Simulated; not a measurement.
The cell is a 6-atom cell of BiOBr started from a crystallographic database; cell and atoms were relaxed with r2SCAN+rVV10. Space group P4/nmm (No. 129), tetragonal; conventional cell a = 3.919 Å, c = 8.159 Å, 20.89 Å³ an atom. Around Bi lie 4 O at 2.32 Å and 4 Br at 3.18 Å; around Br lie 4 Bi at 3.18 Å; around O lie 4 Bi at 2.32 Å.

```
CELL_PARAMETERS angstrom
3.91936 0.00000 0.00000
0.00000 3.91936 0.00000
0.00000 0.00000 8.15856
ATOMIC_POSITIONS crystal
Bi 0.00000 0.50000 0.15254
Bi 0.50000 0.00000 0.84746
Br 0.00000 0.50000 0.65757
Br 0.50000 0.00000 0.34243
O 0.00000 0.00000 0.00000
O 0.50000 0.50000 0.00000
```

The questions ask for values computed with an electronic-structure code on this geometry. The values are computed, non-magnetic, and not measurements.

Given (6×6×4 mesh): With PBE the valence top lies at Z–R (0.80 of the way from Z) and the conduction bottom at Z, 2.17 eV higher; the smallest vertical gap, at Z, is 2.37 eV.

(1) Estimate the gap with r2SCAN on 6×6×4.

(2) What does HSE06 give for the gap (4×4×2 mesh)?

(3) How does the gap change from PBE to DDH-PBE0 (4×4×2)?

(4) How does the gap change from PBE to r2SCAN0 (4×4×2)?

(5) How strongly does the crystal screen a field with clamped ions (r2SCAN)?

(6) What do these levels agree on?

## Answers

(1) With r2SCAN the valence top lies at Z–R (0.80 of the way from Z) and the conduction bottom at Z, 2.55 eV higher; the smallest vertical gap, at Z, is 2.77 eV. The gap differs by +0.38 eV from PBE's.

(2) HSE06 gives an indirect gap of 3.04 eV, from Z–R (0.80 of the way from Z) to Z; the least direct gap is 3.30 eV at Z. The gap differs by +0.87 eV from PBE's.

(3) The DDH-PBE0 gap is indirect, 3.09 eV (Z–R (0.80 of the way from Z) to Z), below the direct gap of 3.33 eV at Z. The share of exact exchange is 0.152. The gap differs by +0.92 eV from PBE's.

(4) r2SCAN0 gives an indirect gap of 3.99 eV, from Z–R (0.80 of the way from Z) to Z; the least direct gap is 4.25 eV at Z. The gap differs by +1.82 eV from PBE's.

(5) The clamped-ion dielectric constant comes out as 6.63 along x and y, 4.87 along z. Born charges, averaged over directions: Bi +4.90, Br -1.81, O -3.09 e.

(6) r2SCAN covers 44 % of the step from PBE to HSE06. Among these functionals the gap stays indirect.

Where an edge lies off the special points, it is a point of the mesh or the k point where a search put PBE's edge or least direct gap, reused for the other functionals, whose own edges may lie a little apart; PBE's own value is read along its path and can be a few hundredths of an eV high.

The meshes of the hybrids are coarse, so their gaps aren't converged to the digits shown.

Time and hardware: 12 timed runs behind this (inputs of 6 atoms) took 3.1 s to 2 min of wall time each (median 30 s), on 2 threads of AMD EPYC 7R13 (Zen 3), plus one NVIDIA H100 GPU for 5 of the runs. Of these: PBE band structure, 5.8 s on 2 threads; r2SCAN single point, 7.1 s on 2 threads; PBE0 single point, 26 s on one NVIDIA H100 GPU, with 2 threads; HSE06 single point, 34 s on one NVIDIA H100 GPU, with 2 threads; r2SCAN0 single point, 36 s on one NVIDIA H100 GPU, with 2 threads; r2SCAN+rVV10 relaxation, 74 s on 2 threads. Launch command of the longest: `dft run input.yaml --threads 2 --pin off --max-ram 29491MiB --backend cpu --events-out ev --progress --plain --runs-dir out`. Each time covers all that its run computed. The hosts were shared with other jobs. The program was a development build.
